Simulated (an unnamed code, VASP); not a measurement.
One calculation of K2Te, two programs

The input INCAR:

```
SYSTEM = K2Te
ALGO = Normal
EDIFF = 1E-6
ENCUT = 520
GGA = RP
ISIF = 2
ISMEAR = 0
LASPH = .True.
LCHARG = .True.
LELF = .True.
LREAL = .False.
LVHAR = .True.
LWAVE = .False.
NBANDS = 19
NELM = 100
PREC = Accurate
SIGMA = 0.01
```

Contents of KPOINTS:

```
k-points
0
Gamma
  2 2 2
  0 0 0
```

POSCAR

```
K2Te
1.0
    0.0000000000      4.0911879659      4.0911879659
    4.0911879659      0.0000000000      4.0911879659
    4.0911879659      4.0911879659      0.0000000000
K Te
2 1
Direct
    0.7500000000      0.7500000000      0.7500000000
    0.2500000000      0.2500000000      0.2500000000
    0.0000000000      0.0000000000      0.0000000000
```

Input for the unnamed code:

```yaml
crystal:
  lattice:
    - [0.0, 4.0911879659, 4.0911879659]
    - [4.0911879659, 0.0, 4.0911879659]
    - [4.0911879659, 4.0911879659, 0.0]
  atoms:
    - { symbol: K, position: [0.75, 0.75, 0.75] }
    - { symbol: K, position: [0.25, 0.25, 0.25] }
    - { symbol: Te, position: [0.0, 0.0, 0.0] }
basis:
  ecutwfc: 420
kpoints:
  mp_grid: { grid: [2, 2, 2] }
hamiltonian:
  xc: rpbe
scf:
  occupations: { method: fixed }
  mixing: { algorithm: anderson }
  initial_density: { chi_scale: 0, normalization: atom }
  max_iter: 69
output:
  forces: true
  stress: true
  eigenvalues: true
```

Alike in both runs: task single point; functional RPBE; k mesh 2 × 2 × 2; no spin polarisation.

|  | VASP | unnamed code |
| --- | --- | --- |
| version | VASP 6.6.1 | unnamed code |
| potentials or method | VASP PAW PBE potentials, release 64 (K_sv, Te) | scalar-relativistic, plane waves, PAW |
| plane-wave cutoff (eV) | 520 | 420 |
| occupations | gaussian, width 0.01 eV | fixed |
| valence electrons in the cell | 24 | 34 |

```tsv
	VASP	unnamed code	unnamed code less VASP
gap on the k mesh at the Fermi level (eV)	2.40	2.40	+0.002
least direct gap on the mesh (eV)	2.45	2.45	+0.002
pressure (GPa)	1.2	1.2	-0.02
```

The two sets of potentials don't hold the same shells in valence.

Caveats: the k mesh is coarse (spacing up to 0.67 Å⁻¹), so the values aren't converged; the PAW data sets were made with another functional, which shifts forces and pressure a little (VASP); spin-orbit coupling is left out, which moves the levels of the heavy elements. A k mesh can miss the band edges.

Time and hardware:

- unnamed code: 4.8 s of wall time on 1 thread (processor not recorded), started by `dft run input.yaml --threads 1 --pin off --max-ram 1331MiB --backend cpu --events-out ev --progress --plain --runs-dir out`.

Each run was timed once on a host shared with other jobs, which can slow it. A run may also have computed things that aren't shown. The unnamed code was a development build. These times show the scale of the cost.
